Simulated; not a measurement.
## Relaxation of Ga2Cu

These are results of DFT PBEsol, scalar-relativistic, plane waves, PAW, not measurements. Run with 420 eV cutoff, 16×16×8 k-mesh, Gaussian smearing of 0.10 eV, no spin polarisation.

What was changed: relaxed at 60 GPa.

Other phases may be more stable at this pressure.

Command:

```bash
dft run input.yaml --threads 1 --pin off --max-ram 2560MiB --backend cpu --events-out ev --progress --plain --runs-dir out
```

Input:

```yaml
crystal:
  lattice:
    - [2.5249776405, 0.0, 0.0]
    - [0.0, 2.5249776405, 0.0]
    - [0.0, 0.0, 5.3599957922]
  atoms:
    - { symbol: Ga, position: [0.5, 0.5, 0.290284503] }
    - { symbol: Ga, position: [0.5, 0.5, 0.709715497] }
    - { symbol: Cu, position: [0.0, 0.0, 0.0] }
basis:
  ecutwfc: 420
kpoints:
  mp_grid: { grid: [16, 16, 8] }
hamiltonian:
  xc: pbesol
scf:
  occupations: { method: gaussian, width: 0.1 }
output:
  forces: true
  stress: true
  eigenvalues: true
  write_density: true
  write_potential: true
  elf: true
  volumetric_format: npy
relax:
  adjacent_minimum: "off"
  f_tol: 0.008
  max_steps: 50
  cell: { stress_tol: 0.08, p_target: 60.0 }
```

F is the free energy. Steps run on the plane waves of an earlier cell, but the last one, and at times one on the way, on a freshly chosen basis, so a repeated geometry can differ a little in energy. The relaxation lowers the enthalpy F + PV at the target pressure, so F itself can rise.

Steps:

```
step F − F(1) (eV) largest force component (eV/Å) V (Å³/atom) P (GPa)
   1         0.0000                           0.238       11.391    52.01
   2         0.2757                           0.056       11.118    59.39
   3         0.3280                           0.049       11.069    60.58
   4         0.3051                           0.019       11.089    59.72
   5         0.3139                           0.001       11.081    60.00
   6         0.3146                           0.000       11.081    60.00
```

Relaxed structure:

```
CELL_PARAMETERS angstrom
2.48211 0.00000 0.00000
0.00000 2.48211 0.00000
0.00000 0.00000 5.39596
ATOMIC_POSITIONS crystal
Ga 0.50000 0.50000 0.29379
Ga 0.50000 0.50000 0.70621
Cu 0.00000 0.00000 0.00000
```

Symmetry: P4/mmm, No. 123, tetragonal system. The conventional cell has a = 2.482 Å, b = 2.482 Å, c = 5.396 Å, α = 90.00°, β = 90.00°, γ = 90.00°. Around Ga (site symmetry 4mm) lie 5 Ga at 2.23 to 2.48 Å and 4 Cu at 2.37 Å. Cu (site symmetry 4/mmm) is surrounded by 8 Ga at 2.37 Å and 4 Cu at 2.48 Å.

The run converged. Time: 71 s on 1 thread of Arm Neoverse V2, on a shared host, peak memory 0.47 GiB.